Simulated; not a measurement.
Crystal: P2W.

```
W P
1.0
     4.25000   -1.58400    0.00000
     4.25000    1.58400    0.00000
    -3.66134    0.00000    6.50659
W P
2 4
Direct
  0.15820 0.15820 0.70650
  0.84180 0.84180 0.29350
  0.40120 0.40120 0.60320
  0.59880 0.59880 0.39680
  0.86200 0.86200 0.97590
  0.13800 0.13800 0.02410
```

Base run:

* Program: an electronic-structure code
* Functional: LDA
* Potentials or basis: all-electron LAPW, scalar-relativistic
* Cutoff: 250 eV (chosen from the basis error)
* Basis error allowed: 0.002 eV/atom
* k mesh: 9 × 9 × 4
* Occupations: fermi-dirac, width 0.05 eV
* Spin: no spin polarisation

Its results: band gap on the k mesh none (metal or under the smearing width); pressure -5.5 GPa; largest force 0.180 eV/Å.

The run is repeated on the same cell with these changes: functional from LDA to r2SCAN. What comes out?

Band gap on the k mesh none (metal or under the smearing width); pressure 1.0 GPa; largest force 0.273 eV/Å.

Caveats: spin-orbit coupling is left out, which moves the levels of the heavy elements.

Wall time of the runs with 6 atoms in the input: LDA band structure, 51 s; r2SCAN band structure, 55 s. They ran on 4 threads of Arm Neoverse V1. Each time covers all that its run computed. The hosts were shared, so the times are rough. The program was a development build.
